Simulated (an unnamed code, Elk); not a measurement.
## Band structure of Ge

```
Ge
1.0
    -2.49590    2.65086    1.43695
     2.49590   -2.65086    1.43695
     2.49590    2.65086   -1.43695
Ge
2
Direct
  0.68594 0.93594 0.75000
  0.31406 0.06406 0.25000
```

Atom numbers follow the list: Ge1, Ge2.

Structure from Materials Project entry mp-1061054 (possibly hypothetical), not relaxed further.

Method: Elk 11.2.3 with local patches, DFT, PBE, all-electron APW+lo, Dirac cores, scalar-relativistic bands.

The runs use a Γ-centred 11×11×11 k mesh, Fermi–Dirac smearing of 0.0544 eV, R·Kmax = 8 on the mean sphere radius, lmax = 10, no spin polarisation; the unnamed code's LAPW agrees with Elk's plain run of this crystal in finding no gap (where the two part, Elk's levels and gaps are left out).

Points in fractions of the reciprocal vectors of this cell: Γ (0, 0, 0), X (0.5, -0.5, 0.5), F0 (0.472, -0.472, 0.528), Σ0 (-0.472, 0.472, 0.472), Λ0 (0.323, 0.323, -0.323), G0 (0.677, -0.323, 0.323). The path joins them by straight lines in the order Γ–X–F0–Σ0–Γ–Λ0–G0–X–Γ; legs that retrace an earlier one aren't tabulated. Energies are in eV from the Fermi level.

Q: Metal or insulator at this level of theory?

A: No gap opens: metallic or semimetallic.

Q: Tabulate bands 10 to 17, counted from the lowest band of the run, along the path.

A: 
```tsv
k (1/Å)	point	band 10	band 11	band 12	band 13	band 14	band 15	band 16	band 17
0.00	Γ	-24.45	-13.12	-3.84	-2.37	-1.92	3.44	6.95	7.17
0.16		-24.46	-13.03	-4.50	-2.63	-1.06	3.88	5.53	7.12
0.32		-24.48	-12.75	-5.51	-3.23	0.51	3.33	5.03	6.61
0.47		-24.50	-12.30	-6.40	-3.92	1.11	2.33	5.98	6.62
0.63		-24.54	-11.67	-7.13	-4.55	-0.99	4.30	5.39	7.66
0.79		-24.55	-10.88	-7.67	-5.05	-2.90	4.92	6.21	7.62
0.95		-24.55	-10.00	-8.03	-5.40	-4.54	4.58	6.87	8.87
1.11		-24.55	-9.25	-8.21	-5.67	-5.58	4.41	6.85	10.46
1.19	X	-24.55	-9.11	-8.24	-5.85	-5.60	4.39	6.84	10.74
1.22		-24.55	-9.11	-8.28	-5.85	-5.55	4.40	6.84	10.72
1.26	F0	-24.55	-9.10	-8.39	-5.83	-5.41	4.41	6.85	10.68
1.34		-24.55	-9.13	-8.65	-5.69	-5.04	4.46	6.88	10.38
1.50		-24.54	-9.47	-9.25	-4.84	-3.94	4.69	6.97	8.87
1.66		-24.54	-9.88	-9.77	-3.52	-2.54	5.06	6.30	7.33
1.83		-24.54	-10.20	-10.15	-1.93	-0.94	4.24	4.94	5.91
1.99		-24.55	-10.36	-10.34	-0.16	0.64	2.32	3.07	6.42
2.15		-24.55	-10.36	-10.34	-0.16	0.64	2.32	3.07	6.42
2.31		-24.54	-10.20	-10.15	-1.93	-0.94	4.24	4.94	5.91
2.48		-24.54	-9.88	-9.77	-3.52	-2.54	5.06	6.30	7.33
2.64		-24.54	-9.47	-9.25	-4.84	-3.94	4.69	6.97	8.87
2.80		-24.55	-9.13	-8.65	-5.69	-5.04	4.46	6.88	10.38
2.88	Σ0	-24.55	-9.10	-8.39	-5.83	-5.41	4.41	6.85	10.68
2.97		-24.55	-9.02	-8.83	-5.76	-4.83	4.47	6.90	10.46
3.14		-24.54	-9.94	-8.72	-5.46	-3.12	4.74	7.09	8.54
3.31		-24.52	-10.96	-8.21	-4.97	-1.10	5.11	6.33	7.36
3.48		-24.50	-11.81	-7.48	-4.30	1.13	3.79	5.96	7.59
3.65		-24.48	-12.45	-6.54	-3.49	1.65	3.48	6.25	6.65
3.82		-24.46	-12.88	-5.40	-2.64	-0.33	4.62	5.76	7.19
3.99		-24.45	-13.09	-4.17	-2.02	-1.98	3.59	6.98	7.10
4.07	Γ	-24.45	-13.12	-3.84	-2.37	-1.92	3.44	6.95	7.17
4.15		-24.45	-13.09	-3.81	-2.34	-1.90	3.47	6.85	6.97
4.32		-24.45	-12.89	-3.64	-2.13	-1.75	3.67	5.09	5.96
4.49		-24.45	-12.48	-3.29	-1.72	-1.48	3.03	3.94	4.06
4.65		-24.46	-11.86	-2.82	-1.18	-1.14	1.10	1.96	4.38
4.82		-24.46	-11.05	-2.51	-1.02	-0.50	-0.37	0.19	2.88
4.99		-24.46	-10.06	-3.24	-1.56	-1.28	-0.33	-0.19	2.16
5.15		-24.47	-8.95	-4.51	-2.86	-1.99	-1.17	0.78	2.80
5.32		-24.48	-7.90	-5.69	-3.73	-2.88	-2.29	2.13	4.07
5.49	Λ0	-24.50	-7.45	-6.60	-3.77	-3.68	-3.31	3.70	5.59
5.65		-24.49	-7.57	-6.51	-3.84	-2.76	-2.73	2.60	4.58
5.82		-24.50	-7.80	-6.72	-3.50	-2.05	-1.09	1.29	3.30
5.99		-24.52	-7.98	-6.91	-2.78	-1.26	-0.66	1.53	2.10
6.16		-24.54	-8.05	-6.98	-1.96	-1.57	-0.79	1.48	3.18
6.33		-24.52	-7.98	-6.91	-2.78	-1.26	-0.66	1.53	2.10
6.50		-24.50	-7.80	-6.72	-3.50	-2.05	-1.09	1.29	3.30
6.67		-24.49	-7.57	-6.51	-3.84	-2.76	-2.73	2.60	4.58
6.83	G0	-24.50	-7.45	-6.60	-3.77	-3.68	-3.31	3.70	5.59
6.99		-24.52	-7.84	-7.14	-4.49	-4.12	-2.59	5.31	7.13
7.14		-24.53	-8.37	-7.58	-5.07	-4.76	-0.93	6.98	8.69
7.30		-24.55	-8.78	-7.94	-5.50	-5.23	1.00	8.34	10.09
7.45		-24.56	-9.03	-8.16	-5.76	-5.51	3.03	8.01	10.75
7.61	X	-24.55	-9.11	-8.24	-5.85	-5.60	4.39	6.84	10.74
```

Wall time with 2 atoms in the input: unnamed code, 3.3 min on one thread of Intel Xeon Platinum 8259CL (Skylake/Cascade Lake). Time covers all that its run computed. The hosts were shared, so the times are rough. The unnamed code was a development build.
